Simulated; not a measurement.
# LaBi (Fm-3m): reference runs

Aim: a first look at LaBi with PBE, on the cell as given and on a disturbed one.

Program: an electronic-structure code. These are calculated values, not measurements. Logs are shortened: lines on timing, memory, paths and dates and some standing lists are left out, and cuts for length are marked.

## 1. The structure

It takes space group Fm-3m (No. 225, cubic). The conventional cell has a = 6.565 Å, b = 6.565 Å, c = 6.565 Å, α = 90.00°, β = 90.00°, γ = 90.00°. Bi (site symmetry m-3m) has 6 La at 3.28 Å as nearest neighbours. La (site symmetry m-3m) has 6 Bi at 3.28 Å as nearest neighbours.

## 2. Single point, PBE

File input.yaml:

```yaml
crystal:
  lattice:
    - [0.0, 3.2825, 3.2825]
    - [3.2825, 0.0, 3.2825]
    - [3.2825, 3.2825, 0.0]
  atoms:
    - { symbol: Bi, position: [0.5, 0.5, 0.5] }
    - { symbol: La, position: [0.0, 0.0, 0.0] }
hamiltonian:
  xc: pbe
  pseudopotentials: { kind: paw }
kpoints:
  mp_grid: { grid: [7, 7, 7] }
scf:
  occupations: { method: fermi_dirac, width: 0.05 }
output:
  forces: true
  stress: true
  eigenvalues: true
  write_density: true
  write_potential: true
  elf: true
  volumetric_format: npy
```

Potentials or basis: built-in PAW.

Run with:

```bash
> dft run input.yaml --threads 2 --pin off --max-ram 5120MiB --backend cpu --events-out ev --progress --plain --runs-dir out
```

The log of the run:

```text
Warning: RAYON_NUM_THREADS=2 ignored (pool sized by the plan → 2); use --threads N
Engine: dft, aarch64-unknown-linux-gnu
Pseudopotentials: kind: paw
Pseudopotential: Bi, paw, valence charge 15, recommended cutoff 420 eV (normal), Bi.paw
Pseudopotential: La, paw, valence charge 11, recommended cutoff 420 eV (normal), La.paw
Functional definition: PBE
  parameter kappa = 0.804
  parameter beta = 0.06672455060314922
  exchange = pbe_x(kappa = kappa, mu = beta*pi^2/3)
  correlation = pbe_c(beta = beta)
Crystal: 2 atoms, lattice volume = 70.737 Å³
Basis set: ecut = 420 eV, 1411 PW (Γ), exchange–correlation on 64×64×64 points (8 copies of the dense FFT grid, shifted against one another)
Bands: 17, of which v1, the nominal top of the filled ones, is band 13 counted from 1 (12 counted from 0)
Symmetry: 48 space group operations
Space group: Fm-3m (ITA 225), of the structure as read, at distance tolerance 4.1e-5 Å
k-points: 20 of 343
Non-local potential: Bi, projectors of the file, l = 0: 2, l = 1: 2, l = 2: 2, l = 3: 2
Non-local potential: La, projectors of the file, l = 0: 3, l = 1: 2, l = 2: 2, l = 3: 3
PAW form: soft (Blöchl's): semilocal exchange-correlation on the pseudo side does not see the compensation charge
PAW one-centre angular grid: Bi, 590 points (default); XC on 64 Gauss nodes
PAW one-centre angular grid: La, 590 points (default); XC on 64 Gauss nodes
Initial density: superposition of atomic densities (neutral atoms: chi_scale 0, normalization atom), corrected by the library's trained network
Initial wavefunctions: pseudopotential atomic-orbital guess
Functional: x = pbe(κ = 0.804, μ = 0.2195149727645171), c = pbe(β = 0.06672455060314922)
SCF iter   1: F=—  HF=-18648.753904 eV  |F-HF|=—  |Δ(HF+E_count)|=         —  Δρ=1.41e-3  dr2=2.73e-3  ethr=1.77e-3  ⟨swp⟩=4.1  Hψ=1431  notcnv=0
preconditioner: auto → none  [insulator: Δε(μ)=0.278 eV  Ē_g=16.080 eV  σ=0.050 eV  W_gap=0.77  n_scr=14 (ndim 8)  ℏωp=21.6 eV  f_vac=0.000  D(μ)=0.30/eV (n_scr^D=0)  ε∞_Penn≈2.8]
SCF iter   2: F=—  HF=-18648.754212 eV  |F-HF|=—  |Δ(HF+E_count)|=   3.08e-4  Δρ=8.02e-4  dr2=1.01e-3  ethr=1.05e-5  ⟨swp⟩=2.6  Hψ=875  notcnv=0
SCF iter   3: F=—  HF=-18648.753969 eV  |F-HF|=—  |Δ(HF+E_count)|=   2.43e-4  Δρ=3.35e-4  dr2=6.58e-5  ethr=3.89e-6  ⟨swp⟩=3.0  Hψ=686  notcnv=0
SCF iter   4: F=—  HF=-18648.754027 eV  |F-HF|=—  |Δ(HF+E_count)|=   5.78e-5  Δρ=6.88e-5  dr2=5.75e-6  ethr=2.53e-7  ⟨swp⟩=2.1  Hψ=515  notcnv=0
SCF iter   5: F=—  HF=-18648.754026 eV  |F-HF|=—  |Δ(HF+E_count)|=   1.20e-6  Δρ=1.90e-5  dr2=1.30e-7  ethr=2.21e-8  ⟨swp⟩=2.0  Hψ=529  notcnv=0
SCF iter   6: F=-18648.754026 eV  HF=-18648.754026 eV  |F-HF|=1.16e-8  |Δ(HF+E_count)|=   3.87e-7  Δρ=3.39e-6  dr2=3.55e-9  ethr=3.85e-10  ⟨swp⟩=10.2  Hψ=2764  notcnv=0
SCF 1 converged in 6 iterations: F = -18648.754026 eV  dr2 = 3.55e-9
SCF converged after 6 iterations
Free energy (F): -18648.754026 eV
Harris-Foulkes:  -18648.754026 eV  (|F-HF|=1.16e-8)
Internal energy: -18648.751390 eV  (E = F + TS)
E sigma→0 (E₀):  -18648.752708 eV
Entropy (-TS):   -0.002636 eV (-1.318 meV/atom)
Fermi energy:    10.239118 eV
--- Per-component energies (eV) ---
  E_band       = -141.909975
  E_kinetic    = 496.286372
  E_local      = -1937.171293  (includes V_loc(G=0)·N_el)
  E_nonlocal   = 653.175772
  E_hartree    = 643.957144
  E_xc         = -290.226485
  E_vxc        = -291.604937  (∫ρ·V_xc dr)
  E_paw        = -16080.626408  (= ΣΔE_a)
  E_vpaw       = -350.510268  (= ΣTr[D̂ρ^β])
  E_aug_tail   = -0.000447  (compensation charges beyond the density's cutoff)
  E_ewald      = -2134.146045
  E_smearing   = -0.002636  (= −TS)
  E_closure    = 0.000000  (closes the sum)
  Σ components = -18648.754026   (vs F -18648.754026, Δ=0.00e0)
--- Forces (eV/Å), atoms counted from 1 ---
  atom   1  Bi     0.00000000     0.00000000     0.00000000
  atom   2  La    -0.00000000     0.00000000     0.00000000
  max |Σ_I F_I| component: 1.32e-28 eV/Å
--- Stress (GPa, compression-positive) ---
        2.270688       0.000000       0.000000
        0.000000       2.270688       0.000000
       -0.000000       0.000000       2.270688
  P = ⅓ Tr σ = 2.2707 GPa (22.707 kbar)
--- Band table (eV; the first three rows and the last of 20) ---
  k-point 0: bands = ["-22.4213", "-11.4034", "-11.4034", "-11.3518", "-11.3518", "-11.3518", "-6.0579", "-6.0579", "-6.0579", "-0.1705", "10.5350", "10.5350", "10.5350", "11.5200", "11.5200", "11.5200", "12.0301"]
  k-point 1: bands = ["-22.4182", "-11.4069", "-11.4069", "-11.3517", "-11.3507", "-11.3507", "-6.1277", "-6.0510", "-6.0510", "0.0149", "9.4357", "9.9416", "9.9416", "11.5228", "11.7151", "11.7151", "12.2015"]
  k-point 2: bands = ["-22.4112", "-11.4149", "-11.4149", "-11.3516", "-11.3480", "-11.3480", "-6.2749", "-6.0354", "-6.0354", "0.4500", "7.9919", "9.1462", "9.1462", "11.6340", "12.0227", "12.0227", "12.3187"]
  k-point 19: bands = ["-22.4019", "-11.4133", "-11.3950", "-11.3499", "-11.3467", "-11.3408", "-6.2278", "-6.2184", "-6.1104", "0.5244", "8.2914", "8.7827", "8.9999", "11.6986", "12.0037", "12.2152", "12.2433"]
```

Wall time 1.2 s (2 threads of Arm Neoverse V1, shared host); peak memory 0.35 GiB.

Results:

* Free energy: -18648.7540 eV
* Pressure: 2.3 GPa
* Band gap on the k mesh: none (metal or under the smearing width)

Caveat: spin-orbit coupling is left out, which moves the levels of the heavy elements.

## 3. Single point, PBE (atoms moved at random, drawn with an rms of 0.05 Å)

File input.yaml:

```yaml
crystal:
  lattice:
    - [0.0, 3.2825, 3.2825]
    - [3.2825, 0.0, 3.2825]
    - [3.2825, 3.2825, 0.0]
  atoms:
    - { symbol: Bi, position: [0.498892, 0.504286, 0.478635] }
    - { symbol: La, position: [0.004379, 0.004276, -0.003459] }
hamiltonian:
  xc: pbe
  pseudopotentials: { kind: paw }
kpoints:
  mp_grid: { grid: [7, 7, 7] }
scf:
  occupations: { method: fermi_dirac, width: 0.05 }
output:
  forces: true
  stress: true
  eigenvalues: true
```

Potentials or basis: built-in PAW.

Run with:

```bash
> dft run input.yaml --threads 2 --pin off --max-ram 5120MiB --backend cpu --events-out ev --progress --plain --runs-dir out
```

Wall time 11 s (2 threads of Arm Neoverse V1, shared host); peak memory 0.52 GiB.

It converged, with:

| Quantity | Value |
| --- | --- |
| Free energy | -18648.7358 eV |
| Pressure | 2.4 GPa |
| Largest force | 0.369 eV/Å |
| Band gap on the k mesh | none (metal or under the smearing width) |

Forces in eV/Å, atoms in the order of the input:
```
Bi   0.220  0.288  0.067
La  -0.220 -0.288 -0.067
```

Stress tensor (GPa, compression positive):
```
 2.42 -0.12 -0.03
-0.12  2.56 -0.04
-0.03 -0.04  2.24
```

Levels at points of the mesh, in eV from the Fermi level:
```csv
k point,band 9,band 10,band 11,band 12,band 13,band 14,band 15,band 16,band 17
"(0.00, 0.00, 0.00)",-16.34,-10.45,0.20,0.21,0.22,1.24,1.26,1.27,1.75
```

Caveat: spin-orbit coupling is left out, which moves the levels of the heavy elements.
